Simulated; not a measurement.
**SbAs: do energies and stresses tell the same story?**

Computed with DFT PBEsol, scalar-relativistic, plane waves, PAW.

Plane waves to 420 eV, a k mesh through Γ of 12×12×12 on the computed 2-atom cell and Gaussian smearing (0.10 eV); no spin polarisation.

Relaxed cell: R3m, a = 4.058 Å, b = 4.058 Å, c = 10.523 Å, α = 90.00°, β = 90.00°, γ = 120.00°, 2 atoms in the primitive cell. Whether it is the stable form of this composition wasn't checked.

Energies at zero smearing and pressures from the stress tensor, at volumes with shape and atoms relaxed:
```json
{"V (Å³/atom)": "23.508", "E − E(first) (meV/atom)": "0.00", "P (GPa)": "3.70"}
{"V (Å³/atom)": "24.258", "E − E(first) (meV/atom)": "-12.47", "P (GPa)": "1.65"}
{"V (Å³/atom)": "25.009", "E − E(first) (meV/atom)": "-16.20", "P (GPa)": "0.00"}
{"V (Å³/atom)": "25.759", "E − E(first) (meV/atom)": "-12.97", "P (GPa)": "-1.36"}
{"V (Å³/atom)": "26.509", "E − E(first) (meV/atom)": "-4.29", "P (GPa)": "-2.39"}
```

**Question.** Check P = −dE/dV between neighbouring volumes, and get the bulk modulus from the pressures alone.

**Answer.** With 1 eV/Å³ = 160.2 GPa:
| middle V (Å³/atom) | −ΔE/ΔV (GPa) | mean P (GPa) |
| --- | --- | --- |
| 23.883 | 2.662 | 2.679 |
| 24.633 | 0.796 | 0.826 |
| 25.384 | -0.689 | -0.681 |
| 26.134 | -1.854 | -1.878 |

The two differ by 0.03 GPa at most. The mean of two end pressures misses the average over a step by about ΔV² P″/12, up to 0.04 GPa here; with that taken off 0.06 GPa remains, from the smearing term (the stress is the derivative of the free energy), the finite cutoff, the mesh or the relaxation's tolerance. Around V = 25.009 Å³/atom, the two neighbours give B = −V ΔP/ΔV = 25.009 × 3.02 / 1.501 = 50.3 GPa, against B0 = 49.2 GPa from the Birch–Murnaghan fit of the energies.

Wall times with 2 atoms in the input, where recorded: PBEsol single point, 2.6 min; PBEsol fixed-volume relaxation (4 runs), 2.4 to 2.9 min each; PBEsol cell relaxation, 4.7 min. They ran on one thread of Intel Xeon at 2.5 GHz (Skylake/Cascade Lake). Launch command: `dft run input.yaml --threads 1 --pin off --max-ram 2560MiB --backend cpu --events-out ev --progress --plain --runs-dir out`. This isn't a like-for-like benchmark. The hosts were shared with other jobs. The program was a development build.
